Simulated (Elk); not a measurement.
# PbS (Galena): equation of state with PBEsol

The system is PbS (Galena).

```
CELL_PARAMETERS angstrom
0.00000 2.96575 2.96575
2.96575 0.00000 2.96575
2.96575 2.96575 0.00000
ATOMIC_POSITIONS crystal
Pb 0.00000 0.00000 0.00000
S 0.50000 0.50000 0.50000
```

```yaml
Program: Elk 11.2.3 (patched build)
Task: equation of state
Functional: PBEsol
Potentials_or_basis: APW+lo converged
rgkmax: 10
k_mesh: 8 × 8 × 8
Occupations: fermi-dirac, width 0.05 eV
Spin: no spin polarisation
Local_orbitals_added_to_the_species_files: "[\"S d\"]"
Muffin-tin_radii: S 2.2, Pb 2.8 bohr
gmaxvr: 20
lmaxapw: 10
lmaxo: 8
nrmtscf: 1.5
nxlo: 2
lorbcnd: yes
nempty: 8
epspot: 1e-06
epsengy: 1e-05
maxscl: 120
tforce: yes
```

```json
{
  "Equilibrium volume": "25.72 Å³/atom",
  "Bulk modulus": "59 GPa",
  "Pressure derivative of the bulk modulus": "4.0"
}
```

Energy against volume, from the lowest point:
| volume (Å³/atom) | energy (meV/atom) |
| --- | --- |
| 24.521 | 11.00 |
| 25.042 | 3.28 |
| 25.564 | 0.00 |
| 26.086 | 0.75 |
| 26.607 | 5.16 |
| 27.129 | 12.87 |
| 27.651 | 23.53 |

All runs of the series together: 5.6 min on 2 threads of AMD EPYC 7R43 64-Core Processor (Zen 3), on a shared host.

The run has no spin-orbit coupling, so splittings on Pb are missing.
